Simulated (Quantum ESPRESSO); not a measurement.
# AgBr (Fm-3m) in Quantum ESPRESSO: settings compared

The runs below take AgBr through phonon dispersion, phonons and Raman activities, Hubbard U by linear response, with LDA, PBE, PBEsol, LDA+U.

Everything below comes from runs of Quantum ESPRESSO 7.5. Logs are shortened: lines on timing, memory, paths and dates and some standing lists are left out, and cuts for length are marked.

**What was measured.**

A printed reference work, monograph reports, for a bulk crystal of AgBr: high-frequency dielectric constant 4.62.

The results are compared with them further down.

**1. The crystal as given**

Symmetry: Fm-3m, No. 225, cubic system. Conventional cell: a = 5.740 Å, b = 5.740 Å, c = 5.740 Å, α = 90.00°, β = 90.00°, γ = 90.00°. Ag (site symmetry m-3m) has 6 Br at 2.87 Å as nearest neighbours. Br (site symmetry m-3m) has 6 Ag at 2.87 Å as nearest neighbours.

**2. Phonon dispersion, LDA**

The input, pw.in:

```
&CONTROL
  calculation = 'scf'
  prefix = 'pwscf'
  outdir = './tmp'
  pseudo_dir = './pseudo'
  tprnfor = .true.
  tstress = .true.
  disk_io = 'low'
/
&SYSTEM
  ibrav = 0
  nat = 2
  ntyp = 2
  ecutwfc = 86
  nbnd = 20
  occupations = 'smearing'
  smearing = 'fd'
  degauss = 0.00367493
/
&ELECTRONS
  conv_thr = 4d-10
  electron_maxstep = 120
  mixing_beta = 0.5
/
ATOMIC_SPECIES
Ag   107.8682 Ag.upf
Br    79.9040 Br.upf
CELL_PARAMETERS angstrom
   0.0000000000    2.8701500000    2.8701500000
   2.8701500000    0.0000000000    2.8701500000
   2.8701500000    2.8701500000    0.0000000000
ATOMIC_POSITIONS angstrom
Ag     0.0000000000    0.0000000000    0.0000000000
Br     2.8701500000    2.8701500000    2.8701500000
K_POINTS automatic
4 4 4 1 1 1
```

The input, relax.in:

```
&CONTROL
  calculation = 'vc-relax'
  prefix = 'pwscf'
  outdir = './tmp'
  pseudo_dir = './pseudo'
  tprnfor = .true.
  tstress = .true.
  disk_io = 'low'
  nstep = 40
  forc_conv_thr = 0.0001
  etot_conv_thr = 1d-06
/
&SYSTEM
  ibrav = 0
  nat = 2
  ntyp = 2
  ecutwfc = 86
  nbnd = 20
  occupations = 'smearing'
  smearing = 'fd'
  degauss = 0.00367493
/
&ELECTRONS
  conv_thr = 4d-10
  electron_maxstep = 120
  mixing_beta = 0.5
/
&IONS
  ion_dynamics = 'bfgs'
/
&CELL
  cell_dynamics = 'bfgs'
  press = 0
  press_conv_thr = 0.2
/
ATOMIC_SPECIES
Ag   107.8682 Ag.upf
Br    79.9040 Br.upf
CELL_PARAMETERS angstrom
   0.0000000000    2.8701500000    2.8701500000
   2.8701500000    0.0000000000    2.8701500000
   2.8701500000    2.8701500000    0.0000000000
ATOMIC_POSITIONS angstrom
Ag     0.0000000000    0.0000000000    0.0000000000
Br     2.8701500000    2.8701500000    2.8701500000
K_POINTS automatic
4 4 4 1 1 1
```

The input, scf2.in:

```
&CONTROL
  calculation = 'scf'
  prefix = 'pwscf'
  outdir = './tmp'
  pseudo_dir = './pseudo'
  tprnfor = .true.
  tstress = .true.
  disk_io = 'low'
/
&SYSTEM
  ibrav = 0
  nat = 2
  ntyp = 2
  ecutwfc = 86
  nbnd = 20
  occupations = 'fixed'
/
&ELECTRONS
  conv_thr = 1d-13
  electron_maxstep = 120
  mixing_beta = 0.5
  startingpot = 'file'
  startingwfc = 'file'
/
ATOMIC_SPECIES
Ag   107.8682 Ag.upf
Br    79.9040 Br.upf
CELL_PARAMETERS angstrom
   0.0000000000    2.7916481858    2.7916481858
   2.7916481858    0.0000000000    2.7916481858
   2.7916481858    2.7916481858    0.0000000000
ATOMIC_POSITIONS angstrom
Ag     0.0000000000    0.0000000000    0.0000000000
Br     2.7916481858    2.7916481858    2.7916481858
K_POINTS automatic
4 4 4 1 1 1
```

The input, ph.in:

```
phonon_bands of AgBr
&INPUTPH
  prefix = 'pwscf'
  outdir = './tmp'
  tr2_ph = 1d-16
  fildyn = 'dyn'
  niter_ph = 60
  alpha_mix(1) = 0.7
  epsil = .true.
  ldisp = .true.
  nq1 = 2
  nq2 = 2
  nq3 = 2
/
```

The input, q2r.in:

```
&INPUT
  fildyn = 'dyn'
  zasr = 'crystal'
  flfrc = 'fc'
/
```

The input, matdyn.in:

```
&INPUT
  asr = 'crystal'
  flfrc = 'fc'
  flfrq = 'freq'
  q_in_cryst_coord = .true.
  flvec = ' '
/
80
 0.0000000000  0.0000000000  0.0000000000
 0.0454545455  0.0000000000  0.0454545455
 0.0909090909  0.0000000000  0.0909090909
 0.1363636364  0.0000000000  0.1363636364
 0.1818181818  0.0000000000  0.1818181818
 0.2272727273  0.0000000000  0.2272727273
 0.2727272727  0.0000000000  0.2727272727
 0.3181818182  0.0000000000  0.3181818182
 0.3636363636  0.0000000000  0.3636363636
 0.4090909091  0.0000000000  0.4090909091
 0.4545454545  0.0000000000  0.4545454545
 0.5000000000  0.0000000000  0.5000000000
 0.5000000000  0.0500000000  0.5500000000
 0.5000000000  0.1000000000  0.6000000000
 0.5000000000  0.1500000000  0.6500000000
 0.5000000000  0.2000000000  0.7000000000
 0.5000000000  0.2500000000  0.7500000000
 0.4687500000  0.2812500000  0.7500000000
 0.4375000000  0.3125000000  0.7500000000
 0.4062500000  0.3437500000  0.7500000000
 0.3750000000  0.3750000000  0.7500000000
 0.3461538462  0.3461538462  0.6923076923
 0.3173076923  0.3173076923  0.6346153846
 0.2884615385  0.2884615385  0.5769230769
 0.2596153846  0.2596153846  0.5192307692
 0.2307692308  0.2307692308  0.4615384615
 0.2019230769  0.2019230769  0.4038461538
 0.1730769231  0.1730769231  0.3461538462
 0.1442307692  0.1442307692  0.2884615385
 0.1153846154  0.1153846154  0.2307692308
 0.0865384615  0.0865384615  0.1730769231
 0.0576923077  0.0576923077  0.1153846154
 0.0288461538  0.0288461538  0.0576923077
 0.0000000000  0.0000000000  0.0000000000
 0.0454545455  0.0454545455  0.0454545455
 0.0909090909  0.0909090909  0.0909090909
 0.1363636364  0.1363636364  0.1363636364
 0.1818181818  0.1818181818  0.1818181818
 0.2272727273  0.2272727273  0.2272727273
 0.2727272727  0.2727272727  0.2727272727
 0.3181818182  0.3181818182  0.3181818182
 0.3636363636  0.3636363636  0.3636363636
 0.4090909091  0.4090909091  0.4090909091
 0.4545454545  0.4545454545  0.4545454545
 0.5000000000  0.5000000000  0.5000000000
 0.5178571429  0.4642857143  0.5178571429
 0.5357142857  0.4285714286  0.5357142857
 0.5535714286  0.3928571429  0.5535714286
 0.5714285714  0.3571428571  0.5714285714
 0.5892857143  0.3214285714  0.5892857143
 0.6071428571  0.2857142857  0.6071428571
 0.6250000000  0.2500000000  0.6250000000
 0.5937500000  0.2500000000  0.6562500000
 0.5625000000  0.2500000000  0.6875000000
 0.5312500000  0.2500000000  0.7187500000
 0.5000000000  0.2500000000  0.7500000000
 0.5000000000  0.2750000000  0.7250000000
 0.5000000000  0.3000000000  0.7000000000
 0.5000000000  0.3250000000  0.6750000000
 0.5000000000  0.3500000000  0.6500000000
 0.5000000000  0.3750000000  0.6250000000
 0.5000000000  0.4000000000  0.6000000000
 0.5000000000  0.4250000000  0.5750000000
 0.5000000000  0.4500000000  0.5500000000
 0.5000000000  0.4750000000  0.5250000000
 0.5000000000  0.5000000000  0.5000000000
 0.4861111111  0.4861111111  0.5277777778
 0.4722222222  0.4722222222  0.5555555556
 0.4583333333  0.4583333333  0.5833333333
 0.4444444444  0.4444444444  0.6111111111
 0.4305555556  0.4305555556  0.6388888889
 0.4166666667  0.4166666667  0.6666666667
 0.4027777778  0.4027777778  0.6944444444
 0.3888888889  0.3888888889  0.7222222222
 0.3750000000  0.3750000000  0.7500000000
 0.6250000000  0.2500000000  0.6250000000
 0.5937500000  0.1875000000  0.5937500000
 0.5625000000  0.1250000000  0.5625000000
 0.5312500000  0.0625000000  0.5312500000
 0.5000000000  0.0000000000  0.5000000000
```

The input, matdyn_dos.in:

```
&INPUT
  asr = 'crystal'
  flfrc = 'fc'
  dos = .true.
  fldos = 'phdos'
  nk1 = 8
  nk2 = 8
  nk3 = 8
  deltaE = 1
  flvec = ' '
  flfrq = ' '
/
```

Potentials or basis: PseudoDojo 0.4.1 SR LDA standard.

The run is started by

```
$ OMP_NUM_THREADS=1 pw.x -in pw.in > pw.out
$ OMP_NUM_THREADS=1 pw.x -in relax.in > relax.out
$ OMP_NUM_THREADS=1 pw.x -in scf2.in > scf2.out
$ OMP_NUM_THREADS=1 ph.x -in ph.in > ph.out
$ OMP_NUM_THREADS=1 q2r.x -in q2r.in > q2r.out
$ OMP_NUM_THREADS=1 matdyn.x -in matdyn.in > matdyn.out
$ OMP_NUM_THREADS=1 matdyn.x -in matdyn_dos.in > matdyn_dos.out
```

pw.out:

```text
This program is part of the open-source Quantum ESPRESSO suite
     for quantum simulation of materials; please cite
[... 9 lines left out ...]
     --------------------
     sticks:   dense  smooth     PW     G-vecs:    dense   smooth      PW
     Sum        1393    1393    409                34333    34333    5329

     Using Slab Decomposition

     bravais-lattice index     =            0
     lattice parameter (alat)  =       7.6704  a.u.
     unit-cell volume          =     319.1100 (a.u.)^3
     number of atoms/cell      =            2
     number of atomic types    =            2
     number of electrons       =        26.00
     number of Kohn-Sham states=           20
     kinetic-energy cutoff     =      86.0000  Ry
     charge density cutoff     =     344.0000  Ry
     scf convergence threshold =      4.0E-10
     mixing beta               =       0.5000
     number of iterations used =            8  plain     mixing
     Exchange-correlation= SLA  PW   NOGX NOGC
                           (   1   4   0   0   0   0   0)

     celldm(1)=   7.670408  celldm(2)=   0.000000  celldm(3)=   0.000000
     celldm(4)=   0.000000  celldm(5)=   0.000000  celldm(6)=   0.000000

     crystal axes: (cart. coord. in units of alat)
               a(1) = (   0.000000   0.707107   0.707107 )
               a(2) = (   0.707107   0.000000   0.707107 )
               a(3) = (   0.707107   0.707107   0.000000 )

     reciprocal axes: (cart. coord. in units 2 pi/alat)
               b(1) = ( -0.707107  0.707107  0.707107 )
               b(2) = (  0.707107 -0.707107  0.707107 )
               b(3) = (  0.707107  0.707107 -0.707107 )

     PseudoPot. # 1 for Ag read from file:
     Ag.upf
     Pseudo is Norm-conserving + core correction, Zval = 19.0
     Generated using ONCVPSP code by D. R. Hamann
     Using radial grid of 1484 points,  6 beta functions with:
                l(1) =   0
                l(2) =   0
                l(3) =   1
                l(4) =   1
                l(5) =   2
                l(6) =   2

     PseudoPot. # 2 for Br read from file:
     Br.upf
     Pseudo is Norm-conserving + core correction, Zval =  7.0
     Generated using ONCVPSP code by D. R. Hamann
     Using radial grid of 1084 points,  6 beta functions with:
                l(1) =   0
                l(2) =   0
                l(3) =   1
                l(4) =   1
                l(5) =   2
                l(6) =   2

     atomic species   valence    mass     pseudopotential
     Ag               19.00   107.86820     Ag( 1.00)
     Br                7.00    79.90400     Br( 1.00)

     48 Sym. Ops., with inversion, found

   Cartesian axes

     site n.     atom                  positions (alat units)
         1        Ag     tau(   1) = (   0.0000000   0.0000000   0.0000000  )
         2        Br     tau(   2) = (   0.7071068   0.7071068   0.7071068  )

     number of k points=    10  Fermi-Dirac smearing, width (Ry)=  0.0037
                       cart. coord. in units 2pi/alat
        k(    1) = (   0.0883883   0.0883883   0.0883883), wk =   0.0625000
        k(    2) = (   0.2651650   0.2651650  -0.0883883), wk =   0.1875000
        k(    3) = (  -0.2651650  -0.2651650   0.4419417), wk =   0.1875000
        k(    4) = (  -0.0883883  -0.0883883   0.2651650), wk =   0.1875000
        k(    5) = (   0.4419417   0.0883883   0.0883883), wk =   0.1875000
        k(    6) = (  -0.0883883  -0.4419417   0.6187184), wk =   0.3750000
        k(    7) = (   0.0883883  -0.2651650   0.4419417), wk =   0.3750000
        k(    8) = (  -0.6187184   0.0883883   0.0883883), wk =   0.1875000
        k(    9) = (   0.2651650   0.2651650   0.2651650), wk =   0.0625000
        k(   10) = (  -0.2651650  -0.2651650   0.7954951), wk =   0.1875000

     Dense  grid:    34333 G-vectors     FFT dimensions: (  45,  45,  45)

     Initial potential from superposition of free atoms

     starting charge      25.9997, renormalised to      26.0000
     Starting wfcs are   14 randomized atomic wfcs +    6 random wfcs

     Self-consistent Calculation

     iteration #  1     ecut=    86.00 Ry     beta= 0.50
     Davidson diagonalization with overlap
     ethr =  1.00E-02,  avg # of iterations =  5.3

     Threshold (ethr) on eigenvalues was too large:
     Diagonalizing with lowered threshold

     Davidson diagonalization with overlap
     ethr =  9.66E-05,  avg # of iterations =  3.7

     total energy              =    -341.56184500 Ry
     estimated scf accuracy    <       0.02467865 Ry

     iteration #  2     ecut=    86.00 Ry     beta= 0.50
     Davidson diagonalization with overlap
     ethr =  9.49E-05,  avg # of iterations =  2.0

     total energy              =    -341.56892943 Ry
     estimated scf accuracy    <       0.00580941 Ry

     iteration #  3     ecut=    86.00 Ry     beta= 0.50
     Davidson diagonalization with overlap
     ethr =  2.23E-05,  avg # of iterations =  2.0

     total energy              =    -341.56989574 Ry
     estimated scf accuracy    <       0.00027454 Ry

     iteration #  4     ecut=    86.00 Ry     beta= 0.50
     Davidson diagonalization with overlap
     ethr =  1.06E-06,  avg # of iterations =  2.8

     total energy              =    -341.56991155 Ry
     estimated scf accuracy    <       0.00001207 Ry

     iteration #  5     ecut=    86.00 Ry     beta= 0.50
     Davidson diagonalization with overlap
     ethr =  4.64E-08,  avg # of iterations =  1.6

     total energy              =    -341.56991262 Ry
     estimated scf accuracy    <       0.00000059 Ry

     iteration #  6     ecut=    86.00 Ry     beta= 0.50
     Davidson diagonalization with overlap
     ethr =  2.28E-09,  avg # of iterations =  2.0

     total energy              =    -341.56991267 Ry
     estimated scf accuracy    <          6.5E-09 Ry

     iteration #  7     ecut=    86.00 Ry     beta= 0.50
     Davidson diagonalization with overlap
     ethr =  2.49E-11,  avg # of iterations =  2.5

     End of self-consistent calculation

          k = 0.0884 0.0884 0.0884 (  4321 PWs)   bands (ev):

   -82.0868 -45.6777 -45.6775 -45.6775  -7.1637   4.6748   4.6748   4.7112
     5.1083   5.1083   5.5880   6.4449   6.4449   9.1890  16.3532  17.3459
    17.3459  18.7402  18.7402  19.0015

          k = 0.2652 0.2652-0.0884 (  4299 PWs)   bands (ev):

   -82.0868 -45.6786 -45.6779 -45.6776  -6.9183   3.2818   3.8954   4.2558
     5.2305   5.3010   5.6667   6.5530   7.7081  11.4431  14.1361  15.3675
    15.3992  18.7581  20.0782  20.9023

          k =-0.2652-0.2652 0.4419 (  4308 PWs)   bands (ev):

   -82.0868 -45.6791 -45.6779 -45.6778  -6.7664   2.7450   3.7155   3.7886
     5.3312   5.3925   5.6969   7.4396   7.5780  11.9886  13.0486  15.0465
    15.4837  19.5906  21.2858  21.3977

          k =-0.0884-0.0884 0.2652 (  4306 PWs)   bands (ev):

   -82.0868 -45.6782 -45.6777 -45.6777  -7.0265   3.6550   4.4833   4.5296
     5.0928   5.2241   5.6665   6.4331   6.8748  10.7027  14.8036  15.7457
    16.7353  17.7945  20.3805  20.4028

          k = 0.4419 0.0884 0.0884 (  4292 PWs)   bands (ev):

   -82.0868 -45.6787 -45.6780 -45.6779  -6.8519   3.2374   4.3702   4.4718
     5.0528   5.3425   5.7071   6.2373   6.5919  10.8689  14.4047  15.3002
    17.0582  17.9946  21.9352  22.5071

          k =-0.0884-0.4419 0.6187 (  4290 PWs)   bands (ev):

   -82.0868 -45.6788 -45.6784 -45.6781  -6.7228   3.4752   3.8195   4.0446
     5.3003   5.4325   5.6238   5.9731   6.5876  11.1818  14.4302  15.5238
    16.2553  19.3744  21.0504  22.8221

          k = 0.0884-0.2652 0.4419 (  4305 PWs)   bands (ev):

   -82.0868 -45.6788 -45.6781 -45.6778  -6.7911   3.0693   3.8184   4.0862
     5.2617   5.3840   5.7015   6.3757   7.4244  11.9722  13.2916  15.2964
    15.8499  19.0089  21.6187  21.8252

          k =-0.6187 0.0884 0.0884 (  4293 PWs)   bands (ev):

   -82.0868 -45.6790 -45.6783 -45.6781  -6.7463   3.5064   4.3485   4.5143
     5.0777   5.4497   5.5703   5.9065   5.9490   9.8304  14.8692  16.1931
    17.9066  18.4760  22.3617  23.0181

          k = 0.2652 0.2652 0.2652 (  4299 PWs)   bands (ev):

   -82.0868 -45.6790 -45.6777 -45.6777  -6.8425   2.8630   3.8174   3.8174
     5.3317   5.3317   5.6607   7.6986   7.6986  11.3338  14.2779  14.9114
    14.9114  19.2525  20.3045  20.3045

          k =-0.2652-0.2652 0.7955 (  4304 PWs)   bands (ev):

   -82.0868 -45.6789 -45.6784 -45.6779  -6.7369   3.0783   3.8204   3.8420
     5.3286   5.3799   5.6964   6.2680   7.4300  11.8338  13.5236  15.5620
    15.6802  19.5888  20.1499  22.3097

     the Fermi energy is     8.4884 ev

!    total energy              =    -341.56991267 Ry
     estimated scf accuracy    <          3.0E-10 Ry
     smearing contrib. (-TS)   =      -0.00000001 Ry
     internal energy E=F+TS    =    -341.56991266 Ry

     The total energy is F=E-TS. E is the sum of the following terms:
     one-electron contribution =    -189.22822964 Ry
     hartree contribution      =     104.06153523 Ry
     xc contribution           =     -56.38999661 Ry
     ewald contribution        =    -200.01322165 Ry

     convergence has been achieved in   7 iterations

     Forces acting on atoms (cartesian axes, Ry/au):

     atom    1 type  1   force =     0.00000000    0.00000000   -0.00000000
     atom    2 type  2   force =    -0.00000000   -0.00000000    0.00000000

     Total force =     0.000000     Total SCF correction =     0.000000

     Computing stress (Cartesian axis) and pressure

          total   stress  (Ry/bohr**3)                   (kbar)     P=      -42.46
  -0.00028862  -0.00000000  -0.00000000          -42.46       -0.00       -0.00
  -0.00000000  -0.00028862  -0.00000000           -0.00      -42.46       -0.00
  -0.00000000  -0.00000000  -0.00028862           -0.00       -0.00      -42.46

=------------------------------------------------------------------------------=
   JOB DONE.
=------------------------------------------------------------------------------=
```

Wall time 14 min (1 thread of Intel Xeon 6975P-C (Granite Rapids), shared host); peak memory 0.09 GiB.

What came out:

```
Free energy                                        : -4647.3498 eV
Relaxed volume                                     : 21.76 Å³/atom
Relaxed cell                                       : a = 3.948 Å, b = 3.948 Å, c = 3.948 Å, α = 60.00°, β = 60.00°, γ = 60.00°
Space group after relaxing (to 0.05 Å)             : Fm-3m (No. 225)
Pressure after relaxing                            : 0.0 GPa
Electronic dielectric tensor (diagonal)            : 6.97
Born charges (mean of the diagonal)                : Ag +1.51; Br -1.51 e
Highest phonon frequency, LO-TO splitting left out : 147 cm⁻¹
Zero-point energy                                  : 0.015 eV/atom
```

Step by step:
```
step  energy change (eV)  largest force (eV/Å)  pressure (GPa)  volume (Å³)
   1              0.0000                0.0000           -4.25        47.29
   2             -0.0241                0.0000           -3.32        46.27
   3             -0.0477                0.0000           -1.68        44.77
   4             -0.0544                0.0000            0.26        43.34
   5             -0.0545                0.0000           -0.02        43.52
   6             -0.0545                0.0000            0.00        43.51
```

Final structure:
```
Ag Br
1.0
     0.00000    2.79165    2.79165
     2.79165    0.00000    2.79165
     2.79165    2.79165    0.00000
Ag Br
1 1
Direct
  0.00000 0.00000 0.00000
  0.50000 0.50000 0.50000
```

Levels at points of the mesh, in eV from the valence-band top:
```
           k point  band 11  band 12  band 13  band 14  band 15  band 16
(0.12, 0.12, 0.12)    -2.40    -1.46    -1.46     1.58     8.62     9.71
```

Phonon frequencies in cm⁻¹ (negative: imaginary):
```
              q point           frequencies
(0.000, 0.000, 0.000)       0 0 0 97 97 132
(0.318, 0.000, 0.318)  27 27 79 113 113 125
(0.500, 0.150, 0.650)  36 47 59 111 126 140
(0.346, 0.346, 0.692)   38 44 77 99 126 133
(0.144, 0.144, 0.288)   17 38 71 79 105 130
(0.091, 0.091, 0.091)    12 12 29 95 95 133
(0.409, 0.409, 0.409)   43 43 75 75 100 142
(0.589, 0.321, 0.589)   38 47 78 96 119 136
(0.500, 0.275, 0.725)   42 42 77 99 131 133
(0.500, 0.450, 0.550)   44 46 76 77 104 142
(0.431, 0.431, 0.639)   40 48 81 89 111 138
(0.562, 0.125, 0.562)  32 44 49 118 123 144
```

Electronic dielectric tensor:
```
6.97 0.00 0.00
0.00 6.97 0.00
0.00 0.00 6.97
```

Born effective charge tensors (e):
atom 1, Ag
```
1.51 0.00 0.00
0.00 1.51 0.00
0.00 0.00 1.51
```
atom 2, Br
```
-1.51  0.00  0.00
 0.00 -1.51  0.00
 0.00  0.00 -1.51
```

Phonon frequencies at the corners of the path (cm⁻¹, interpolated; i marks imaginary ones):
```tsv
point	frequencies
Γ	0 0 0 97 97 132
X	31 31 50 122 122 147
W	42 42 76 100 132 132
K	35 46 67 106 125 137
L	45 45 73 73 104 143
U	35 46 67 106 125 137
```

Phonon states per cell in windows of 10 cm⁻¹ (negative: imaginary):
```csv
from (cm⁻¹),total,Ag,Br
0,0.00,0.00,0.00
10,0.07,0.04,0.03
20,0.24,0.13,0.11
30,0.74,0.42,0.32
40,0.71,0.36,0.35
50,0.32,0.16,0.16
60,0.25,0.20,0.05
70,0.63,0.52,0.11
80,0.25,0.17,0.08
90,0.55,0.31,0.24
100,0.56,0.28,0.27
110,0.42,0.18,0.25
120,0.38,0.11,0.27
130,0.80,0.12,0.68
140,0.09,0.01,0.08
```

Harmonic thermodynamics per atom at this volume (zero-point energy 15.2 meV, Debye temperature from the second moment 167 K):
```csv
T (K),free energy (meV),entropy (k_B),heat capacity Cv (k_B)
50,12.8,1.47,1.92
100,2.8,3.08,2.63
200,-33.0,5.02,2.90
298.15,-80.6,6.19,2.95
500,-202.7,7.72,2.98
800,-421.9,9.13,2.99
```

Caveat: the mesh is thin for the dielectric tensor, Born charges and intensities, which usually come out too large; the q mesh is small, so phonon branches between its points and thermal values are rough.

(Part 1 of 5 ends here.)
